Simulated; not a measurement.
# Relaxation of CdWO4

The start is CdWO4, a database entry, slightly rescaled. Where does it settle when we relax the atoms in a fixed cell, and what is it like there?

Computed, not measured: unnamed code, DFT, r2SCAN, no spin polarisation, plane waves, PAW.

### Step 1. The cell

It takes space group P2/c (No. 13, monoclinic). The conventional cell has a = 4.990 Å, b = 5.814 Å, c = 5.032 Å, α = 90.00°, β = 91.52°, γ = 90.00°. Around W (site symmetry 2) lie 6 O at 1.77 to 2.13 Å. Around Cd (site symmetry 2) lie 6 O at 2.18 to 2.39 Å. O (site symmetry 1) has 1 W at 1.77 Å and 2 Cd at 2.26 to 2.39 Å as nearest neighbours. Around O (site symmetry 1) lie 2 W at 1.89 to 2.13 Å and 1 Cd at 2.18 Å.

Symmetry-reduced, conventional setting; the input below types the cell that was run:

```cif
data_structure
_symmetry_space_group_name_H-M 'P2/c'
_symmetry_Int_Tables_number 13
_cell_length_a 4.9896
_cell_length_b 5.8139
_cell_length_c 5.0319
_cell_angle_alpha 90.000
_cell_angle_beta 91.519
_cell_angle_gamma 90.000
_cell_volume 145.92
loop_
_atom_site_label
_atom_site_type_symbol
_atom_site_symmetry_multiplicity
_atom_site_Wyckoff_symbol
_atom_site_fract_x
_atom_site_fract_y
_atom_site_fract_z
_atom_site_occupancy
W1 W 2 e 0.00000 0.17847 0.25000 1
Cd1 Cd 2 f 0.50000 0.30270 0.75000 1
O1 O 4 g 0.24200 0.37200 0.38400 1
O2 O 4 g 0.20200 0.09600 0.95100 1
```

The first density is read from a saved solution for the starting cell.

### Step 2. The walk to rest

Input file input.yaml:

```yaml
crystal:
  lattice:
    - [4.989642, 0.0, 0.0]
    - [0.0, 5.813858, 0.0]
    - [-0.133391, 0.0, 5.030144]
  atoms:
    - { symbol: W, position: [0.0, 0.17847, 0.25] }
    - { symbol: W, position: [0.0, 0.82153, 0.75] }
    - { symbol: Cd, position: [0.5, 0.3027, 0.75] }
    - { symbol: Cd, position: [0.5, 0.6973, 0.25] }
    - { symbol: O, position: [0.242, 0.372, 0.384] }
    - { symbol: O, position: [0.758, 0.372, 0.116] }
    - { symbol: O, position: [0.758, 0.628, 0.616] }
    - { symbol: O, position: [0.242, 0.628, 0.884] }
    - { symbol: O, position: [0.202, 0.096, 0.951] }
    - { symbol: O, position: [0.798, 0.096, 0.549] }
    - { symbol: O, position: [0.798, 0.904, 0.049] }
    - { symbol: O, position: [0.202, 0.904, 0.451] }
  symmetry: { tolerance: 0.0003 }
kpoints:
  mp_grid: { grid: [4, 3, 4], shift: [0, 0, 0] }
magnetization:
  spin_polarized: false
scf:
  occupations: { method: cold, width: 0.1085 }
  lower_state_search: "off"
hamiltonian:
  pseudopotentials: { kind: paw }
  xc: r2scan
basis:
  ecutwfc: 500
  fft_grid_basis: typed
relax:
  max_steps: 80
output:
  forces: true
  stress: true
  eigenvalues: true
  bader: true
  populations: true
  elf: true
  write_potential: true
  volumetric_format: npy
  dos:
    e_range: [-12, 8]
    de: 0.05
    projected: { site_lists: { Cd: [Cd], O: [O], W: [W] } }
checkpoint:
  read: saved_state
```

On the command line:

```bash
$ dft run input.yaml --threads 2 --pin off --max-ram 3584MiB --backend cpu --events-out ev --progress --plain --runs-dir out
```

The log of the run:

```text
Warning: output.stress: scf.convergence.dr2_threshold = 1e-7 eV (the SCF's general default) is looser than the 1.2e-9 eV advised for a printed stress (1e-10 eV for each atom of the cell: 12). What an SCF threshold leaves in a stress goes as its square root, and in the free energy as the threshold itself, and one threshold admits the most on a small cell: of the crystals measured, under no hybrid functional and no lock of the moments, on runs that ended without the residual-converged pass, on stresses that held no estimate of that error, the worst erred by over 100 MPa in a component at 1e-7 eV an atom and by under 5 at 1e-10. Every solve of this run answers to scf.convergence.dr2_threshold, and the tensor of one is reported: a single SCF on the reported geometry and on this run's grids (its basis.xc_grid and basis.ecutrho_ratio typed), with scf.convergence.dr2_threshold at 1.2e-9 eV or tighter, prints it and tightens no other solve. Else set scf.convergence.dr2_threshold to 1.2e-9 eV or tighter. The threshold is an SCF's pass mark: one that does not reach it within its budget of iterations ends unconverged, or closes short of it on a stop that the run arms, and scf.convergence.dr2_threshold's page says what that costs each kind of run
Warning: RAYON_NUM_THREADS=2 ignored (pool sized by the plan → 2); use --threads N
Engine: dft, aarch64-unknown-linux-gnu
Pseudopotentials: kind: paw
Pseudopotential: W, paw, valence charge 14, recommended cutoff 500 eV (meta_gga), W.paw
Pseudopotential: Cd, paw, valence charge 20, recommended cutoff 500 eV (meta_gga), Cd.paw
Pseudopotential: O, paw, valence charge 6, recommended cutoff 500 eV (meta_gga), O.paw
Functional definition: r2SCAN
  parameter k0 = 0.174
  parameter k1 = 0.065
  parameter a1 = 4.9479
  exchange = r2scan_x(k0 = k0, k1 = k1, a1 = a1)
  correlation = r2scan_c
Crystal: 12 atoms, lattice volume = 145.920 Å³
Basis set: ecut = 500 eV, 3683 PW (Γ), exchange–correlation on 160×180×160 points (64 copies of the dense FFT grid, shifted against one another)
Bands: 70, of which v1, the nominal top of the filled ones, is band 58 counted from 1 (57 counted from 0)
Symmetry: 4 space group operations
Space group: P2/c (ITA 13), of the structure as read, at distance tolerance 1.6e-3 Å
k-points: 20 of 48
Non-local potential: W, projectors of the file, l = 0: 3, l = 1: 2, l = 2: 2, l = 3: 1
Non-local potential: Cd, projectors of the file, l = 0: 3, l = 1: 2, l = 2: 2, l = 3: 1
Non-local potential: O, projectors of the file, l = 0: 2, l = 1: 2, l = 2: 1
PAW form: soft (Blöchl's): semilocal exchange-correlation on the pseudo side does not see the compensation charge
PAW frozen core: W, regenerated for the run's functional (the file was generated under x = pbe(κ = 0.804, μ = 0.2195149727645171), c = pbe(β = 0.06672455060314922))
PAW frozen core: Cd, regenerated for the run's functional (the file was generated under x = pbe(κ = 0.804, μ = 0.2195149727645171), c = pbe(β = 0.06672455060314922))
PAW frozen core: O, regenerated for the run's functional (the file was generated under x = pbe(κ = 0.804, μ = 0.2195149727645171), c = pbe(β = 0.06672455060314922))
PAW one-centre angular grid: W, 590 points (default); XC on 160 Gauss nodes
PAW one-centre angular grid: Cd, 590 points (default); XC on 160 Gauss nodes
PAW one-centre angular grid: O, 302 points (default); XC on 160 Gauss nodes
Initial density: read from a saved state, or passed on in memory by an earlier SCF of this step, an earlier step, the calling program or the single point that the run made first
Initial wavefunctions: pseudopotential atomic-orbital guess
Functional: x = r2scan, c = r2scan; τ floored in thin density (d = 2e-4 eV/Å³)
iter 1 solved again at ethr=9.79e-7 eV; its pass at ethr=3.10e-3 eV (dr2=1.14e-3 eV) is discarded
SCF iter   1: F=—  HF=-41883.659351 eV  |F-HF|=—  |Δ(HF+E_count)|=         —  Δρ=1.06e-3  dr2=8.47e-4  dr2_τ=1.05e-3  ethr=9.79e-7  ⟨swp⟩=3.0  Hψ=8209  notcnv=0
preconditioner: auto → Resta (q_TF=auto, 2.626 Å⁻¹)  ε∞=5.8  [insulator: Δε(μ)=3.668 eV  Ē_g=12.880 eV  σ=0.108 eV  W_gap=1.00  n_scr=40 (ndim 8)  ℏωp=28.2 eV  f_vac=0.055  D(μ)=0.00/eV (n_scr^D=0)  ε∞_Penn≈5.8]
SCF iter   2: F=—  HF=-41883.662084 eV  |F-HF|=—  |Δ(HF+E_count)|=   2.73e-3  S|Δr|=    0.00e0  Δρ=5.08e-4  dr2=1.29e-4  dr2_τ=1.83e-4  ethr=7.30e-7  ⟨swp⟩=2.0  Hψ=2172  notcnv=0
SCF iter   3: F=—  HF=-41883.662341 eV  |F-HF|=—  |Δ(HF+E_count)|=   2.57e-4  S|Δr|=    0.00e0  Δρ=2.42e-4  dr2=3.95e-5  dr2_τ=3.44e-5  ethr=1.12e-7  ⟨swp⟩=2.0  Hψ=2260  notcnv=0
SCF iter   4: F=—  HF=-41883.662248 eV  |F-HF|=—  |Δ(HF+E_count)|=   9.27e-5  S|Δr|=    0.00e0  Δρ=5.38e-5  dr2=4.37e-6  dr2_τ=6.49e-7  ethr=3.40e-8  ⟨swp⟩=2.0  Hψ=2203  notcnv=0
SCF iter   5: F=—  HF=-41883.662248 eV  |F-HF|=—  |Δ(HF+E_count)|=   3.54e-7  S|Δr|=    0.00e0  Δρ=2.76e-5  dr2=7.56e-7  dr2_τ=2.50e-7  ethr=3.77e-9  ⟨swp⟩=2.0  Hψ=1828  notcnv=0
SCF iter   6: F=-41883.662249 eV  HF=-41883.662249 eV  |F-HF|=1.05e-8  |Δ(HF+E_count)|=   3.63e-7  S|Δr|=    0.00e0  Δρ=6.31e-6  dr2=5.72e-8  dr2_τ=1.25e-8  ethr=8.62e-11  ⟨swp⟩=7.8  Hψ=9949  notcnv=0
SCF 1 converged in 6 iterations: F = -41883.662249 eV  dr2 = 5.72e-8
relax step   1: F+E_penalty+E_count = -41883.66224861 eV  Δ(F+E_penalty+E_count) = +0.000e0 eV  max|allowed force component| = 3.562e-1 eV/Å  Δτ_max = 0.0000 Å  (6 SCF iters, accepted)
Initial density: handed on by an earlier stage of this run
Initial wavefunctions: those handed on with the density
iter 1 solved again at ethr=1.15e-5 eV; its pass at ethr=3.10e-3 eV (dr2=1.34e-2 eV) is discarded
SCF iter   1: F=—  HF=-41883.663637 eV  |F-HF|=—  |Δ(HF+E_count)|=         —  Δρ=3.45e-3  dr2=1.46e-2  dr2_τ=1.91e-1  ethr=1.15e-5  ⟨swp⟩=2.0  Hψ=3835  notcnv=0  defer=105
preconditioner: auto → Resta (q_TF=auto, 2.626 Å⁻¹)  ε∞=5.8  [insulator: Δε(μ)=3.582 eV  Ē_g=12.795 eV  σ=0.108 eV  W_gap=1.00  n_scr=40 (ndim 8)  ℏωp=28.2 eV  f_vac=0.055  D(μ)=0.00/eV (n_scr^D=0)  ε∞_Penn≈5.8]
SCF iter   2: F=—  HF=-41883.687737 eV  |F-HF|=—  |Δ(HF+E_count)|=   2.41e-2  S|Δr|=    0.00e0  Δρ=1.81e-3  dr2=3.10e-3  dr2_τ=4.57e-4  ethr=1.15e-5  ⟨swp⟩=2.0  Hψ=2266  notcnv=0  defer=105
SCF iter   3: F=—  HF=-41883.687486 eV  |F-HF|=—  |Δ(HF+E_count)|=   2.51e-4  S|Δr|=    0.00e0  Δρ=7.86e-4  dr2=7.23e-4  dr2_τ=1.60e-4  ethr=2.68e-6  ⟨swp⟩=2.0  Hψ=2102  notcnv=0  defer=105
SCF iter   4: F=—  HF=-41883.687465 eV  |F-HF|=—  |Δ(HF+E_count)|=   2.13e-5  S|Δr|=    0.00e0  Δρ=2.30e-4  dr2=6.70e-5  dr2_τ=1.07e-5  ethr=6.23e-7  ⟨swp⟩=2.0  Hψ=2072  notcnv=0  defer=105
SCF iter   5: F=-41883.687476 eV  HF=-41883.687475 eV  |F-HF|=6.97e-7  |Δ(HF+E_count)|=   1.04e-5  S|Δr|=    0.00e0  Δρ=6.95e-5  dr2=7.02e-6  dr2_τ=8.38e-7  ethr=6.84e-9  ⟨swp⟩=15.1  Hψ=12603  notcnv=0
SCF 2 converged in 5 iterations: F = -41883.687476 eV  dr2 = 7.02e-6
relax step   2: F+E_penalty+E_count = -41883.68747612 eV  Δ(F+E_penalty+E_count) = -2.523e-2 eV  max|allowed force component| = 1.502e-1 eV/Å  Δτ_max = 0.0216 Å  (5 SCF iters, dr2 threshold 7.93e-6 eV, accepted)
SCF iter   1: F=—  HF=-41883.686912 eV  |F-HF|=—  |Δ(HF+E_count)|=         —  Δρ=8.42e-4  dr2=1.00e-3  dr2_τ=1.53e-2  ethr=1.10e-5  ⟨swp⟩=2.0  Hψ=2742  notcnv=0  defer=91
preconditioner: auto → Resta (q_TF=auto, 2.626 Å⁻¹)  ε∞=5.9  [insulator: Δε(μ)=3.569 eV  Ē_g=12.776 eV  σ=0.108 eV  W_gap=1.00  n_scr=40 (ndim 8)  ℏωp=28.2 eV  f_vac=0.054  D(μ)=-0.00/eV (n_scr^D=0)  ε∞_Penn≈5.9]
SCF iter   2: F=—  HF=-41883.688875 eV  |F-HF|=—  |Δ(HF+E_count)|=   1.96e-3  S|Δr|=    0.00e0  Δρ=4.72e-4  dr2=2.32e-4  dr2_τ=2.48e-5  ethr=8.64e-7  ⟨swp⟩=2.0  Hψ=2483  notcnv=0  defer=87
SCF iter   3: F=—  HF=-41883.688856 eV  |F-HF|=—  |Δ(HF+E_count)|=   1.91e-5  S|Δr|=    0.00e0  Δρ=2.15e-4  dr2=7.62e-5  dr2_τ=1.23e-5  ethr=2.00e-7  ⟨swp⟩=2.0  Hψ=2062  notcnv=0  defer=87
SCF iter   4: F=—  HF=-41883.688850 eV  |F-HF|=—  |Δ(HF+E_count)|=   5.59e-6  S|Δr|=    0.00e0  Δρ=7.56e-5  dr2=5.76e-6  dr2_τ=8.38e-7  ethr=6.57e-8  ⟨swp⟩=2.1  Hψ=1784  notcnv=0  defer=87
SCF iter   5: F=-41883.688851 eV  HF=-41883.688851 eV  |F-HF|=2.35e-7  |Δ(HF+E_count)|=   1.36e-6  S|Δr|=    0.00e0  Δρ=2.64e-5  dr2=1.10e-6  dr2_τ=1.72e-7  ethr=1.22e-9  ⟨swp⟩=15.3  Hψ=11415  notcnv=0
SCF 3 converged in 5 iterations: F = -41883.688851 eV  dr2 = 1.10e-6
relax step   3: F+E_penalty+E_count = -41883.68885110 eV  Δ(F+E_penalty+E_count) = -1.375e-3 eV  max|allowed force component| = 4.190e-2 eV/Å  Δτ_max = 0.0068 Å  (5 SCF iters, dr2 threshold 1.41e-6 eV, accepted)
SCF iter   1: F=—  HF=-41883.688343 eV  |F-HF|=—  |Δ(HF+E_count)|=         —  Δρ=6.04e-4  dr2=6.48e-4  dr2_τ=4.66e-3  ethr=2.11e-6  ⟨swp⟩=2.0  Hψ=2638  notcnv=0  defer=23
preconditioner: auto → Resta (q_TF=auto, 2.626 Å⁻¹)  ε∞=5.9  [insulator: Δε(μ)=3.567 eV  Ē_g=12.778 eV  σ=0.108 eV  W_gap=1.00  n_scr=40 (ndim 8)  ℏωp=28.2 eV  f_vac=0.054  D(μ)=-0.00/eV (n_scr^D=0)  ε∞_Penn≈5.9]
SCF iter   2: F=—  HF=-41883.689308 eV  |F-HF|=—  |Δ(HF+E_count)|=   9.65e-4  S|Δr|=    0.00e0  Δρ=2.78e-4  dr2=9.59e-5  dr2_τ=1.23e-5  ethr=5.59e-7  ⟨swp⟩=2.0  Hψ=2624  notcnv=0  defer=16
SCF iter   3: F=—  HF=-41883.689141 eV  |F-HF|=—  |Δ(HF+E_count)|=   1.67e-4  S|Δr|=    0.00e0  Δρ=1.20e-4  dr2=2.31e-5  dr2_τ=4.07e-6  ethr=8.26e-8  ⟨swp⟩=2.0  Hψ=1982  notcnv=0  defer=16
SCF iter   4: F=—  HF=-41883.689140 eV  |F-HF|=—  |Δ(HF+E_count)|=   1.17e-6  S|Δr|=    0.00e0  Δρ=5.09e-5  dr2=2.26e-6  dr2_τ=1.90e-7  ethr=1.99e-8  ⟨swp⟩=2.0  Hψ=1971  notcnv=0  defer=16
SCF iter   5: F=—  HF=-41883.689140 eV  |F-HF|=—  |Δ(HF+E_count)|=   3.95e-7  S|Δr|=    0.00e0  Δρ=1.44e-5  dr2=3.34e-7  dr2_τ=5.70e-8  ethr=1.95e-9  ⟨swp⟩=2.0  Hψ=2165  notcnv=0  defer=16
SCF iter   6: F=-41883.689140 eV  HF=-41883.689140 eV  |F-HF|=7.16e-9  |Δ(HF+E_count)|=   1.28e-8  S|Δr|=    0.00e0  Δρ=7.07e-6  dr2=4.94e-8  dr2_τ=6.47e-9  ethr=1.18e-10  ⟨swp⟩=13.8  Hψ=9554  notcnv=0
```

(Part 1 of 2 ends here.)

The run behind this (12 atoms in its input) needed 2.1 min of wall time on 2 threads of Arm Neoverse V2. The host was shared, so the time is rough. The program was a development build.
